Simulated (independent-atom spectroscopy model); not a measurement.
Electron backscattering and penetration of NaInSe₂

Material: NaInSe₂, density 5.162 g/cm³ (from a cell in the Crystallography Open Database). Monte Carlo simulation with 6000 electron tracks, free-atom Dirac elastic cross sections and the Joy-Luo stopping power; no straggling, secondaries or channelling.

Input settings:

```yaml
task: "sem"
elements: ["Na", "In", "Se"]
counts: [1, 1, 2]
density: 5.162   # g/cm^3
beam_energy: [5, 30, 50]   # keV
tilt: 70   # deg
```

Beam tilt 70° from the normal.

```
beam (keV)  backscatter coefficient  mean exit energy / beam energy  depth holding 99 % of tracks (nm)  median deposition depth (nm)  radius holding 90 % of exits (nm)
         5                     0.59                            0.80                                180                            40                                110
        30                     0.61                            0.83                               3200                           850                               1800
        50                     0.62                            0.84                               7600                          1900                               4300
```

Run: 1.6 s of CPU time on 1 thread of Intel(R) Xeon(R) Processor @ 2.60GHz (shared host), peak memory 0.87 GiB.
